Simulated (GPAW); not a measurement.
Crystal: Os.

```
CELL_PARAMETERS angstrom
2.73410 0.00000 0.00000
-1.36705 2.36780 0.00000
0.00000 0.00000 4.31970
ATOMIC_POSITIONS crystal
Os 0.66667 0.33333 0.75000
Os 0.33333 0.66667 0.25000
```

```yaml
Program: GPAW 26.7.0
Task: relaxation of cell and atoms
Functional: BLYP
Dispersion: D4
Potentials_or_basis: PAW data sets generated in the run's folder for this functional
Cutoff: 600 eV
Basis: pw
k_mesh: 8 × 8 × 5
Occupations: fermi-dirac, width 0.05 eV
Spin: no spin polarisation
```

At the start: pressure 5.8 GPa; volume 13.98 Å³/atom.

Task: Where does the relaxation end?

Result: Over 5 steps the energy falls by 3.6 meV/atom and the volume is 14.18 Å³/atom (+1.4 %); space group P6_3/mmc (No. 194, to 0.05 Å).

Step by step:
| step | energy change (eV) | largest force (eV/Å) | pressure (GPa) | volume (Å³) |
| --- | --- | --- | --- | --- |
| 1 | 0.0000 | 0.0000 | 5.76 | 27.96 |
| 2 | -0.0068 | 0.0001 | 1.37 | 28.27 |
| 3 | -0.0073 | 0.0000 | 0.02 | 28.37 |
| 4 | -0.0073 | 0.0001 | -0.02 | 28.37 |
| 5 | -0.0073 | 0.0011 | -0.01 | 28.37 |

Final structure:
```cif
data_structure
_symmetry_space_group_name_H-M 'P 1'
_symmetry_Int_Tables_number 1
_cell_length_a 2.7483
_cell_length_b 2.7483
_cell_length_c 4.3367
_cell_angle_alpha 90.000
_cell_angle_beta 90.000
_cell_angle_gamma 120.000
_cell_volume 28.37
loop_
_atom_site_label
_atom_site_type_symbol
_atom_site_fract_x
_atom_site_fract_y
_atom_site_fract_z
_atom_site_occupancy
Os1 Os 0.66667 0.33333 0.75000 1
Os2 Os 0.33333 0.66667 0.25000 1
```

Caveat: the real-space grid changes only in steps as the cell moves; pairwise dispersion overbinds metals, which lowers pressure and volume.

Cost: the BLYP+D4 cell relaxation behind this (2 atoms in its input) took 56 s (wall time) on one thread of Arm Neoverse V1. The host was shared, so the time is rough.
